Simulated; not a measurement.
# Sn2Ir (Fm-3m): reference runs

How does Sn2Ir come out in PBEsol? The cell is run as given and disturbed.

All numbers are computed with an electronic-structure code; they aren't measurements. Logs are shortened: lines on timing, memory, paths and dates and some standing lists are left out, and cuts for length are marked.

## Step 1: Starting point

It takes space group Fm-3m (No. 225, cubic). The conventional cell has a = 6.338 Å, b = 6.338 Å, c = 6.338 Å, α = 90.00°, β = 90.00°, γ = 90.00°. Ir (site symmetry m-3m) is surrounded by 8 Sn at 2.74 Å. Sn (site symmetry -43m) is surrounded by 4 Ir at 2.74 Å.

## Step 2: Single point, PBEsol

Contents of input.yaml:

```yaml
crystal:
  lattice:
    - [0.0, 3.169, 3.169]
    - [3.169, 0.0, 3.169]
    - [3.169, 3.169, 0.0]
  atoms:
    - { symbol: Ir, position: [0.0, 0.0, 0.0] }
    - { symbol: Sn, position: [0.75, 0.75, 0.75] }
    - { symbol: Sn, position: [0.25, 0.25, 0.25] }
hamiltonian:
  xc: pbesol
  pseudopotentials: { kind: paw }
kpoints:
  mp_grid: { grid: [7, 7, 7] }
scf:
  occupations: { method: fermi_dirac, width: 0.05 }
output:
  forces: true
  stress: true
  eigenvalues: true
```

Potentials or basis: built-in PAW.

Launch:

```bash
dft run input.yaml --threads 2 --pin off --max-ram 5632MiB --backend cpu --events-out ev --progress --plain --runs-dir out
```

Output:

```text
Warning: RAYON_NUM_THREADS=2 ignored (pool sized by the plan → 2); use --threads N
Engine: dft, x86_64-unknown-linux-gnu
Pseudopotentials: kind: paw
Pseudopotential: Ir, paw, valence charge 17, recommended cutoff 420 eV (normal), Ir.paw
Pseudopotential: Sn, paw, valence charge 14, recommended cutoff 420 eV (normal), Sn.paw
Functional definition: PBEsol
  exchange = pbesol_x
  correlation = pbesol_c
Crystal: 3 atoms, lattice volume = 63.650 Å³
Basis set: ecut = 420 eV, 1243 PW (Γ), exchange–correlation on 60×60×60 points (8 copies of the dense FFT grid, shifted against one another)
Bands: 27, of which v1, the nominal top of the filled ones, is band 23 counted from 1 (22 counted from 0)
Symmetry: 48 space group operations
Space group: Fm-3m (ITA 225), of the structure as read, at distance tolerance 4.0e-5 Å
k-points: 20 of 343
Non-local potential: Ir, projectors of the file, l = 0: 3, l = 1: 2, l = 2: 2, l = 3: 1
Non-local potential: Sn, projectors of the file, l = 0: 2, l = 1: 2, l = 2: 2, l = 3: 2
PAW form: soft (Blöchl's): semilocal exchange-correlation on the pseudo side does not see the compensation charge
PAW frozen core: Ir, regenerated for the run's functional, and the local potential with it (the file was generated under x = pbe(κ = 0.804, μ = 0.2195149727645171), c = pbe(β = 0.06672455060314922))
PAW frozen core: Sn, regenerated for the run's functional, and the local potential with it (the file was generated under x = pbe(κ = 0.804, μ = 0.2195149727645171), c = pbe(β = 0.06672455060314922))
PAW one-centre angular grid: Ir, 590 points (default); XC on 64 Gauss nodes
PAW one-centre angular grid: Sn, 590 points (default); XC on 64 Gauss nodes
Initial density: superposition of atomic densities (neutral atoms: chi_scale 0, normalization atom), corrected by the library's trained network
Initial wavefunctions: pseudopotential atomic-orbital guess
Functional: x = pbesol(κ = 0.804, μ = 0.12345679012345678), c = pbesol(β = 0.046)
SCF iter   1: F=—  HF=-23699.484491 eV  |F-HF|=—  |Δ(HF+E_count)|=         —  Δρ=3.49e-3  dr2=4.20e-3  ethr=1.77e-3  ⟨swp⟩=6.2  Hψ=2333  notcnv=0
preconditioner: auto → none  [insulator: Δε(μ)=0.138 eV  Ē_g=16.930 eV  σ=0.050 eV  W_gap=0.55  n_scr=14 (ndim 8)  ℏωp=28.3 eV  f_vac=0.036  D(μ)=0.89/eV (n_scr^D=0)  ε∞_Penn≈3.8]
SCF iter   2: F=—  HF=-23699.483220 eV  |F-HF|=—  |Δ(HF+E_count)|=   1.27e-3  Δρ=1.14e-3  dr2=5.11e-4  ethr=9.34e-6  ⟨swp⟩=2.0  Hψ=1138  notcnv=0  defer=2
SCF iter   3: F=—  HF=-23699.483518 eV  |F-HF|=—  |Δ(HF+E_count)|=   2.99e-4  Δρ=9.10e-4  dr2=8.67e-4  ethr=1.14e-6  ⟨swp⟩=2.0  Hψ=964  notcnv=0  defer=2
SCF iter   4: F=—  HF=-23699.483384 eV  |F-HF|=—  |Δ(HF+E_count)|=   1.34e-4  Δρ=3.34e-4  dr2=4.14e-5  ethr=1.14e-6  ⟨swp⟩=2.0  Hψ=674  notcnv=0  defer=2
SCF iter   5: F=—  HF=-23699.483415 eV  |F-HF|=—  |Δ(HF+E_count)|=   3.05e-5  Δρ=3.50e-5  dr2=5.86e-7  ethr=9.20e-8  ⟨swp⟩=2.0  Hψ=697  notcnv=0  defer=2
SCF iter   6: F=-23699.483415 eV  HF=-23699.483415 eV  |F-HF|=2.21e-8  |Δ(HF+E_count)|=   7.06e-7  Δρ=8.78e-6  dr2=4.42e-8  ethr=2.22e-10  ⟨swp⟩=6.8  Hψ=2409  notcnv=0
SCF 1 converged in 6 iterations: F = -23699.483415 eV  dr2 = 4.42e-8
SCF converged after 6 iterations
Free energy (F): -23699.483415 eV
Harris-Foulkes:  -23699.483415 eV  (|F-HF|=2.21e-8)
Internal energy: -23699.475175 eV  (E = F + TS)
E sigma→0 (E₀):  -23699.479295 eV
Entropy (-TS):   -0.008240 eV (-2.747 meV/atom)
Fermi energy:    14.628432 eV
--- Per-component energies (eV) ---
  E_band       = -307.827973
  E_kinetic    = 1003.288441
  E_local      = -3261.889261  (includes V_loc(G=0)·N_el)
  E_nonlocal   = 17.515074
  E_hartree    = 1691.324805
  E_xc         = -1025.160902
  E_vxc        = -494.387845  (∫ρ·V_xc dr)
  E_paw        = -17226.022119  (= ΣΔE_a)
  E_vpaw       = -954.999881  (= ΣTr[D̂ρ^β])
  E_aug_tail   = 0.000061  (compensation charges beyond the density's cutoff)
  E_ewald      = -4899.366238
  E_core_change = 0.834964  (= ΣΔE_core)
  E_smearing   = -0.008240  (= −TS)
  E_closure    = -0.000000  (closes the sum)
  Σ components = -23699.483415   (vs F -23699.483415, Δ=0.00e0)
--- Forces (eV/Å), atoms counted from 1 ---
  atom   1  Ir    -0.00000000    -0.00000000    -0.00000000
  atom   2  Sn     0.00000000    -0.00000000    -0.00000000
  atom   3  Sn     0.00000000    -0.00000000    -0.00000000
  max |Σ_I F_I| component: 6.48e-17 eV/Å
--- Stress (GPa, compression-positive) ---
        0.215283      -0.000000      -0.000000
        0.000000       0.215283       0.000000
        0.000000       0.000000       0.215283
  P = ⅓ Tr σ = 0.2153 GPa (2.153 kbar)
--- Band table (eV; the first three rows and the last of 20) ---
  k-point 0: bands = ["-76.9016", "-33.8136", "-33.8136", "-33.8136", "-6.8177", "-6.8177", "-6.6982", "-6.6982", "-6.6982", "-6.5372", "-6.5372", "-6.5372", "-6.4015", "-6.4015", "3.0634", "10.2328", "10.2328", "10.2328", "12.4245", "12.5004", "12.5004", "18.2514", "18.2514", "18.2514", "18.5832", "18.5832", "18.5832"]
  k-point 1: bands = ["-76.9016", "-33.8139", "-33.8136", "-33.8136", "-6.7975", "-6.7975", "-6.6962", "-6.6900", "-6.6900", "-6.5447", "-6.5447", "-6.5420", "-6.4229", "-6.4229", "3.3161", "9.3819", "10.3593", "10.3593", "12.4114", "12.4114", "13.3747", "15.7582", "17.1434", "17.1434", "18.3496", "18.7960", "18.7960"]
  k-point 2: bands = ["-76.9016", "-33.8144", "-33.8137", "-33.8137", "-6.7407", "-6.7407", "-6.6828", "-6.6672", "-6.6672", "-6.5659", "-6.5659", "-6.5620", "-6.4821", "-6.4821", "4.0454", "8.0812", "10.6408", "10.6408", "12.3262", "12.3262", "13.1543", "15.1054", "15.8036", "15.8036", "17.6193", "18.8160", "18.8160"]
  k-point 19: bands = ["-76.9016", "-33.8146", "-33.8144", "-33.8138", "-6.7241", "-6.7130", "-6.6869", "-6.6553", "-6.6159", "-6.6093", "-6.5848", "-6.5611", "-6.5180", "-6.4960", "6.7385", "6.8289", "9.0811", "10.0450", "11.9153", "11.9269", "12.4440", "12.8108", "13.8313", "17.2833", "18.6627", "19.9698", "21.1277"]
```

Wall time 1.8 s (2 threads of Intel Xeon Platinum 8175M at 2.50GHz (Skylake/Cascade Lake), shared host); peak memory 0.38 GiB.

What came out:

```
Free energy            : -23699.4834 eV
Pressure               : 0.2 GPa
Band gap on the k mesh : none (metal or under the smearing width)
```

Caveat: the PAW data sets come from PBE, with cores solved anew for the run's functional, which leaves a small shift of forces and pressure. The run has no spin-orbit coupling, so splittings on Ir are missing.

## Step 3: Single point, PBEsol (atoms moved at random, drawn with an rms of 0.05 Å)

Changes to input.yaml since step 2:

```diff
@@ -6,5 +6,5 @@
   atoms:
-    - { symbol: Ir, position: [0.0, 0.0, 0.0] }
-    - { symbol: Sn, position: [0.75, 0.75, 0.75] }
-    - { symbol: Sn, position: [0.25, 0.25, 0.25] }
+    - { symbol: Ir, position: [-0.014334, 0.012736, -0.00451] }
+    - { symbol: Sn, position: [0.759285, 0.747692, 0.736203] }
+    - { symbol: Sn, position: [0.247168, 0.257544, 0.245943] }
 hamiltonian:
```

Potentials or basis: built-in PAW.

Launch:

```bash
dft run input.yaml --threads 2 --pin off --max-ram 5632MiB --backend cpu --events-out ev --progress --plain --runs-dir out
```

Output:

```text
Warning: RAYON_NUM_THREADS=2 ignored (pool sized by the plan → 2); use --threads N
[... 7 set-up lines as earlier in the session ...]
Crystal: 3 atoms, lattice volume = 63.650 Å³
Basis set: ecut = 420 eV, 1243 PW (Γ), exchange–correlation on 60×60×60 points (8 copies of the dense FFT grid, shifted against one another)
[... 47 lines left out ...]
  atom   1  Ir    -0.38562202     0.32729480     0.15234434
  atom   2  Sn     0.51813766    -0.18412686    -0.07913646
  atom   3  Sn    -0.13251517    -0.14316981    -0.07320947
  max |Σ_I F_I| component: 1.87e-6 eV/Å
--- Stress (GPa, compression-positive) ---
        0.612424      -0.089801       0.014902
       -0.089801       0.435800      -0.950395
        0.014902      -0.950395       0.471763
  P = ⅓ Tr σ = 0.5067 GPa (5.067 kbar)
--- Band table (eV; the first three rows and the last of 172) ---
  k-point 0: bands = ["-76.9064", "-33.8384", "-33.8185", "-33.8011", "-6.8203", "-6.8180", "-6.7019", "-6.6981", "-6.6967", "-6.5401", "-6.5374", "-6.5350", "-6.4020", "-6.4002", "3.0594", "10.1898", "10.2180", "10.2647", "12.4424", "12.4883", "12.4912", "18.1065", "18.2638", "18.3912", "18.4458", "18.5489", "18.5881"]
  k-point 1: bands = ["-76.9064", "-33.8386", "-33.8186", "-33.8012", "-6.8002", "-6.7977", "-6.6961", "-6.6933", "-6.6898", "-6.5474", "-6.5445", "-6.5401", "-6.4232", "-6.4215", "3.3145", "9.3539", "10.3491", "10.3960", "12.3950", "12.3960", "13.3840", "15.6866", "17.0704", "17.2236", "18.3742", "18.7278", "18.8789"]
  k-point 2: bands = ["-76.9064", "-33.8390", "-33.8188", "-33.8012", "-6.7443", "-6.7413", "-6.6832", "-6.6713", "-6.6676", "-6.5686", "-6.5655", "-6.5597", "-6.4816", "-6.4802", "4.0530", "8.0574", "10.6660", "10.6720", "12.2893", "12.3098", "13.0925", "15.1097", "15.6947", "15.8883", "17.6500", "18.7322", "18.9192"]
  k-point 171: bands = ["-76.9064", "-33.8385", "-33.8191", "-33.8021", "-6.6863", "-6.6546", "-6.6541", "-6.6396", "-6.6290", "-6.6016", "-6.5982", "-6.5920", "-6.5699", "-6.5430", "5.5243", "6.6815", "10.4055", "10.9606", "11.4635", "12.3273", "12.6052", "13.8955", "14.4239", "16.2292", "18.0053", "19.2201", "19.7149"]
```

Wall time 19 s (2 threads of Intel Xeon Platinum 8175M at 2.50GHz (Skylake/Cascade Lake), shared host); peak memory 0.59 GiB.

What came out:

| Item | Value |
| --- | --- |
| Free energy | -23699.4549 eV |
| Pressure | 0.5 GPa |
| Largest force | 0.556 eV/Å |
| Band gap on the k mesh | none (metal or under the smearing width) |

Forces in eV/Å, atoms in the order of the input:
```
Ir  -0.386  0.327  0.152
Sn   0.518 -0.184 -0.079
Sn  -0.133 -0.143 -0.073
```

Levels at points of the mesh, in eV from the Fermi level:
| k point | band 19 | band 20 | band 21 | band 22 | band 23 | band 24 | band 25 | band 26 | band 27 |
| --- | --- | --- | --- | --- | --- | --- | --- | --- | --- |
| (0.00, 0.00, 0.00) | -2.19 | -2.14 | -2.14 | 3.48 | 3.64 | 3.76 | 3.82 | 3.92 | 3.96 |

Caveat: the PAW data sets come from PBE, with cores solved anew for the run's functional, which leaves a small shift of forces and pressure. The run has no spin-orbit coupling, so splittings on Ir are missing.
